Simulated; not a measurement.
Space group Fm-3m (No. 225). a = 8.483 Å, b = 8.483 Å, c = 8.483 Å, α = 90.00°, β = 90.00°, γ = 90.00°
```tsv
atom	site	symmetry	x	y	z
K	8c	-43m	0.2500	0.7500	0.7500
Na	4b	m-3m	0.5000	0.0000	0.0000
Mo	4a	m-3m	0.0000	0.0000	0.0000
F	24e	4m.m	0.2410	0.0000	0.0000
```

Equation of state of this K2NaMoF6 structure (not necessarily the ground state), with shape and atoms relaxed at each volume where symmetry leaves them free. Computed with DFT r2SCAN, scalar-relativistic, plane waves, PAW.

Settings: cutoff 500 eV, Γ-centred mesh 6×6×6 on the computed 10-atom cell, Gaussian smearing of 0.02 eV; collinear spin.

```tsv
V (Å³/atom)	E − E(largest V) (meV/atom)	P (GPa)	gap on mesh (eV)
14.346	1.91	3.52	2.96
14.803	-5.29	1.57	2.99
15.261	-7.42	-0.03	3.02
15.719	-5.41	-1.34	2.98
16.177	0.00	-2.41	2.89
```

Problem. Fit a third-order Birch–Murnaghan equation to E(V).

Solution. V0 = 15.25 Å³/atom, B0 = 48 GPa, B0' = 5.6.

The state reached may not be the lowest one.

Wall-clock times with 10 atoms in the input, where recorded: r2SCAN relaxation (4 runs), 2.2 to 2.5 min each; r2SCAN cell relaxation, 3.2 min. They ran on 2 threads (processor not recorded). This isn't a like-for-like benchmark. The program was a development build.
